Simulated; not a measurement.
Input file:

```yaml
crystal:
  lattice:
    - [6.50374274, -1.9294121456, 0.0]
    - [6.50374274, 1.9294121456, 0.0]
    - [-0.0588419204, 0.0, 4.0181868313]
  atoms:
    - { symbol: Nb, position: [0.85347898, 0.85347898, 0.93193928] }
    - { symbol: Nb, position: [0.14652102, 0.14652102, 0.06806072] }
    - { symbol: O, position: [0.850962, 0.850962, 0.48437345] }
    - { symbol: O, position: [0.149038, 0.149038, 0.51562655] }
    - { symbol: O, position: [0.0, 0.0, 0.0] }
    - { symbol: O, position: [0.68510162, 0.68510162, 0.00543203] }
    - { symbol: O, position: [0.31489838, 0.31489838, 0.99456797] }
basis:
  ecutwfc: 500
kpoints:
  mp_grid: { grid: [6, 6, 4] }
hamiltonian:
  xc: r2scan
scf:
  occupations: { method: gaussian, width: 0.1 }
output:
  forces: true
  stress: true
  eigenvalues: true
```

Run as
```bash
dft run input.yaml --threads 2 --pin off --max-ram 5120MiB --backend cpu --events-out ev --progress --plain --runs-dir out
```

The calculation used an electronic-structure code, DFT r2SCAN, scalar-relativistic, plane waves, PAW.

From the run's log, abridged (iterations and final results):

```
SCF iter   1: F=—  HF=-11977.287738 eV  |F-HF|=—  |Δ(HF+E_count)|=         —  Δρ=1.70e-2  dr2=4.01e-1  dr2_τ=4.97e-1  ethr=1.77e-3  ⟨swp⟩=5.8  Hψ=6510  notcnv=0
SCF iter   2: F=—  HF=-11977.271417 eV  |F-HF|=—  |Δ(HF+E_count)|=   1.63e-2  Δρ=8.74e-3  dr2=3.19e-2  dr2_τ=2.68e-2  ethr=7.16e-4  ⟨swp⟩=2.7  Hψ=3139  notcnv=0  defer=60
SCF iter   3: F=—  HF=-11977.267566 eV  |F-HF|=—  |Δ(HF+E_count)|=   3.85e-3  Δρ=3.30e-3  dr2=7.15e-3  dr2_τ=6.64e-4  ethr=5.70e-5  ⟨swp⟩=2.0  Hψ=2440  notcnv=0  defer=13
automatic band count: iteration 3 solves 34 bands in place of 35: the levels show a gap, and the empty bands left out lie too high to hold charge; the band table lists the bands solved (type scf.n_extra_bands for more)
SCF iter   4: F=—  HF=-11977.267062 eV  |F-HF|=—  |Δ(HF+E_count)|=   5.05e-4  Δρ=1.30e-3  dr2=1.16e-3  dr2_τ=1.64e-4  ethr=1.28e-5  ⟨swp⟩=2.7  Hψ=2917  notcnv=0  defer=13
SCF iter   5: F=—  HF=-11977.267031 eV  |F-HF|=—  |Δ(HF+E_count)|=   3.05e-5  Δρ=3.26e-4  dr2=9.46e-5  dr2_τ=1.37e-5  ethr=2.07e-6  ⟨swp⟩=2.0  Hψ=2354  notcnv=0  defer=13
SCF iter   6: F=—  HF=-11977.267214 eV  |F-HF|=—  |Δ(HF+E_count)|=   1.83e-4  Δρ=9.94e-5  dr2=1.65e-5  dr2_τ=1.35e-6  ethr=1.69e-7  ⟨swp⟩=2.8  Hψ=2958  notcnv=0  defer=13
SCF iter   7: F=—  HF=-11977.267218 eV  |F-HF|=—  |Δ(HF+E_count)|=   3.72e-6  Δρ=6.60e-5  dr2=4.55e-6  dr2_τ=5.11e-7  ethr=2.94e-8  ⟨swp⟩=2.0  Hψ=2389  notcnv=0  defer=13
SCF iter   8: F=—  HF=-11977.267218 eV  |F-HF|=—  |Δ(HF+E_count)|=   4.63e-7  Δρ=2.08e-5  dr2=5.88e-7  dr2_τ=7.54e-8  ethr=8.13e-9  ⟨swp⟩=2.0  Hψ=2485  notcnv=0  defer=13
SCF iter   9: F=-11977.267219 eV  HF=-11977.267219 eV  |F-HF|=9.80e-8  |Δ(HF+E_count)|=   3.15e-7  Δρ=4.61e-6  dr2=4.15e-8  dr2_τ=1.87e-9  ethr=1.79e-10  ⟨swp⟩=5.5  Hψ=5583  notcnv=0
SCF 1 converged in 9 iterations: F = -11977.267219 eV  dr2 = 4.15e-8
SCF converged after 9 iterations
Free energy (F): -11977.267219 eV
Harris-Foulkes:  -11977.267219 eV  (|F-HF|=9.80e-8)
Internal energy: -11977.267219 eV  (E = F + TS)
E sigma→0 (E₀):  -11977.267219 eV
Fermi energy:    6.940050 eV
--- Per-component energies (eV) ---
  E_band       = -550.840362
  E_kinetic    = 1658.873498
  E_local      = -4762.283117  (includes V_loc(G=0)·N_el)
  E_nonlocal   = 464.141797
  E_hartree    = 1709.087284
  E_xc         = -704.109794
  E_vxc        = -998.674911  (∫ρ·V_xc dr)
  E_paw        = -6975.862464  (= ΣΔE_a)
  E_vpaw       = -395.002126  (= ΣTr[D̂ρ^β])
  E_aug_tail   = 0.005223  (compensation charges beyond the density's cutoff)
  E_vtau       = 63.918010  (kinetic-family band-sum trace: ∫τ·v_τ [+ j·A + Jᵃ·Aᵃ] dr)
  E_ewald      = -3366.575079
  E_core_change = -0.544566  (= ΣΔE_core)
  E_smearing   =  0.000000  (= −TS)
--- Forces (eV/Å), atoms counted from 1 ---
  atom   1  Nb     0.11890961     0.00000000    -0.51692479
  atom   2  Nb    -0.11890961     0.00000000     0.51692479
  atom   3  O      0.01015943     0.00000000     0.77566113
  atom   4  O     -0.01015943     0.00000000    -0.77566113
  atom   5  O      0.00000000     0.00000000     0.00000000
  atom   6  O     -0.00685505     0.00000000     0.06339457
  atom   7  O      0.00685505     0.00000000    -0.06339457
--- Stress (GPa, compression-positive) ---
       -5.476110       0.000000      -0.019725
        0.000000      -4.921583       0.000000
       -0.019724       0.000000      -7.503412
  P = ⅓ Tr σ = -5.9670 GPa (-59.670 kbar)
--- Band table (eV; the first three rows and the last of 47) ---
  k-point 0: bands = ["-50.9533", "-50.9319", "-26.5481", "-26.3595", "-26.3485", "-26.2960", "-26.2307", "-26.2273", "-13.0788", "-12.5140", "-11.8318", "-11.7476", "-11.6978", "1.0577", "1.1271", "1.1922", "2.8404", "2.8627", "3.3289", "3.5587", "3.7544", "3.8927", "4.1659", "4.2468", "4.5036", "4.5369", "4.7332", "4.8602", "8.4700", "8.7971", "9.0826", "10.3029", "10.5206", "11.1579"]
  k-point 1: bands = ["-50.9523", "-50.9309", "-26.5457", "-26.4253", "-26.4116", "-26.2938", "-26.2287", "-26.2269", "-13.0350", "-12.5013", "-11.8125", "-11.3085", "-11.2036", "0.9579", "1.0964", "1.1193", "1.8357", "2.0995", "2.5314", "2.8298", "3.3168", "3.5509", "3.8728", "4.0442", "4.1116", "4.4054", "4.4263", "5.0591", "9.1533", "9.7222", "9.9927", "10.7975", "10.8205", "11.2021"]
  k-point 2: bands = ["-50.9512", "-50.9300", "-26.5440", "-26.4899", "-26.4729", "-26.2915", "-26.2267", "-26.2258", "-13.0043", "-12.4915", "-11.8054", "-10.7791", "-10.6443", "0.3307", "0.7237", "1.0610", "1.1357", "1.2001", "1.7110", "2.6770", "3.0751", "3.4778", "3.5331", "3.7071", "3.8621", "4.3584", "4.4728", "5.4597", "9.5620", "10.5262", "10.8478", "11.3291", "11.3797", "11.5127"]
  k-point 46: bands = ["-50.9491", "-50.9321", "-26.4978", "-26.4898", "-26.4079", "-26.3426", "-26.2955", "-26.2227", "-12.8748", "-12.5258", "-11.8929", "-10.7662", "-10.6575", "0.1796", "0.5456", "0.6695", "0.9293", "1.8046", "2.1411", "2.7038", "3.0687", "3.2565", "3.3053", "4.0266", "4.1652", "4.1781", "4.6209", "5.5191", "9.3286", "10.5540", "10.7135", "11.1062", "11.1866", "11.6118"]
```

Self-consistency was reached.

Time: 8.8 s on 2 threads of Intel(R) Xeon(R) 6975P-C (Granite Rapids) (shared host), peak memory 0.81 GiB.

The k mesh is coarse.